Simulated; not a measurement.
Method: DFT PBE, scalar-relativistic, plane waves, PAW. All cells share a 420 eV cutoff and Γ-centred k meshes spaced at most about 0.3 Å⁻¹ (about 0.25 or finer for metals, 2π included). No spin polarisation.

These are static total energies at zero pressure.

Compare these two cells of ZrO, each relaxed at this level.

A.

```yaml
crystal:
  lattice:
    - [0.00000, 2.29810, 2.29810]
    - [2.29810, 0.00000, 2.29810]
    - [2.29810, 2.29810, 0.00000]
  atoms:
    - { symbol: Zr, position: [0.00000, 0.00000, 0.00000] }
    - { symbol: O, position: [0.50000, 0.50000, 0.50000] }
```

B.

```yaml
crystal:
  lattice:
    - [3.19873, 0.00000, 0.00000]
    - [0.00000, 3.19873, 0.00000]
    - [0.00000, 0.00000, 5.98575]
  atoms:
    - { symbol: Zr, position: [0.50000, 0.50000, 0.25000] }
    - { symbol: Zr, position: [0.50000, 0.50000, 0.75000] }
    - { symbol: O, position: [0.00000, 0.50000, 0.00000] }
    - { symbol: O, position: [0.50000, 0.00000, 0.50000] }
```

Question: Which form is favoured at zero pressure, and by what margin per atom?

Answer: A is lower, by 0.35 eV/atom. A has the rock salt type, space group Fm-3m (No. 225), 12.1 Å³/atom and no gap on its mesh; B has space group P4_2/mmc (No. 131), 15.3 Å³/atom and no gap. Counting O atoms around Zr (those within 1.25 times the shortest such distance or 1.15 times the sum of covalent radii), A has Zr 6 and B has Zr 4. The denser one is the lower, and pressure would at first widen the difference. In A, Zr has 6 O at 2.30 Å; around O lie 6 Zr at 2.30 Å. In B, Zr is surrounded by 4 O at 2.19 Å, 2 Zr at 2.99 Å and 4 Zr at 3.20 Å; O has 4 Zr at 2.19 Å. Origin: A, reached from a cell as deposited in COD; B, invented.

Cells relaxed within their symmetry can be saddle points.
